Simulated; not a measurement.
A crystal relaxed with r2SCAN in a PAW code has space group Pa-3 (No. 205) and a = 4.935 Å.

| atom | site | x | y | z |
| --- | --- | --- | --- | --- |
| Xx | 4a | 0.0000 | 0.5000 | 0.5000 |
| F | 8c | 0.3410 | 0.1590 | 0.8410 |

With r2SCAN the gap is 8.03 eV and direct, at Γ. HSE06 gives a direct gap of 9.40 eV at Γ. The PBE gap is direct at Γ: 7.08 eV. Meshes: r2SCAN 6×6×6, HSE06 4×4×4, PBE 6×6×6. r2SCAN's ε∞ is 2.0 in all directions.

Q: Which element is Xx?
A. Mg
B. Ca
C. Be
D. Cd

A: A. Xx is Mg: MgF₂ (Pa-3) from a database structure. Mg is surrounded by 6 F at 2.02 Å; F is surrounded by 3 Mg at 2.02 Å.

Spin-unpolarised throughout; all numbers are computed.

The meshes of the hybrids are coarse, so their gaps aren't converged to the digits shown.

For a response run the program warns that the ground state's bands aren't all converged, so ε∞ carries an extra error.

Timing: 7 timed runs behind this (inputs of 12 atoms) took 16 to 57 s of wall time each (median 23 s), on one NVIDIA H100 GPU, with 2 threads of AMD EPYC 7R13 (Zen 3). The hosts were shared, and the program was a development build.
